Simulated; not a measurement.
LaTiO₃, space group Pm-3m: an equation of state with a fit, run with the DFT code, driven from Python.

`run_eos.py`
```python
import dft as az
from ase.eos import EquationOfState
from ase.units import GPa
import numpy as np

SMEARING = "cold"
SIGMA = 0.15
ECUT = 500
MESH = (6, 6, 6)

vectors0 = np.array([
    [3.92, 0.0, 0.0],
    [0.0, 3.92, 0.0],
    [0.0, 0.0, 3.92],
])
sites = [
    ("La", (0.0, 0.0, 0.0)),
    ("Ti", (0.5, 0.5, 0.5)),
    ("O", (0.5, 0.5, 0.0)),
    ("O", (0.0, 0.5, 0.5)),
    ("O", (0.5, 0.0, 0.5)),
]


def crystal_on(cell):
    crystal = az.Crystal(lattice=az.Lattice.of(cell))
    for symbol, position in sites:
        crystal = crystal.atom(symbol, position)
    return crystal


def main() -> None:
    volumes, energies = [], []
    for scale in np.linspace(0.88, 1.12, 7):
        cell = vectors0 * scale ** (1 / 3)
        setup = (
            crystal_on(cell).calculation()
            .pseudopotentials("paw")
            .occupations(SMEARING, width=SIGMA)
            .basis(ECUT)
            .kpoints(*MESH)
        )
        report = setup.run(threads=1).report
        volumes.append(abs(np.linalg.det(cell)) / len(sites))
        energies.append(report["free_energy_ev"] / len(sites))
        print(f"V = {volumes[-1]:8.4f} A^3/atom  F = {energies[-1]:.5f} eV/atom")

    eos = EquationOfState(volumes, energies, eos="murnaghan")
    v0, e0, bulk = eos.fit()
    print(f"V0 = {v0:.4f} A^3/atom, E0 = {e0:.5f} eV/atom, B = {bulk / GPa:.1f} GPa")


if __name__ == "__main__":
    main()
```

From its runs, with one value withheld:

| V (Å³/atom) | F less the lowest row shown (meV/atom) |
| --- | --- |
| 10.602 | 187.07 |
| 11.083 | 90.65 |
| 11.565 | 31.94 |
| 12.047 | 3.67 |
| 12.529 | 0.00 |
| 13.011 | 16.24 |
| 13.493 | ? |

What is the missing energy at 13.493 Å³ an atom?

A third-order Birch-Murnaghan fit, E = E0 + (9 V0 B0 / 16) [(t - 1)³ B' + (t - 1)² (6 - 4t)] with t = (V0/V)^(2/3), through the 6 rows shown gives V0 = 12.366 Å³, B0 = 181.9 GPa, B' = 4.39 and E0 = -1.21 meV. At V = 13.493 Å³, t = 0.94350, and the fit extrapolates to 48.67 meV. The run gave 48.61 meV, a miss of 0.06 meV.

Notes:
- The cell holds an odd number of electrons and is run without spin, so a magnetic state may lie lower.
- The mesh is modest for a metal, so energies can be off by several to tens of meV an atom and pressures by half a GPa or more; differences at equal mesh fare better.
- No functional is typed, so the default, PBE, holds.
- The starting cell is as deposited in a crystallographic database; the results hold for this polymorph, which needn't be the stable one.
- Wall time of the script: 16 s on 1 thread of Intel(R) Xeon(R) Platinum 8488C (Sapphire Rapids) (shared host), peak memory 0.46 GiB.
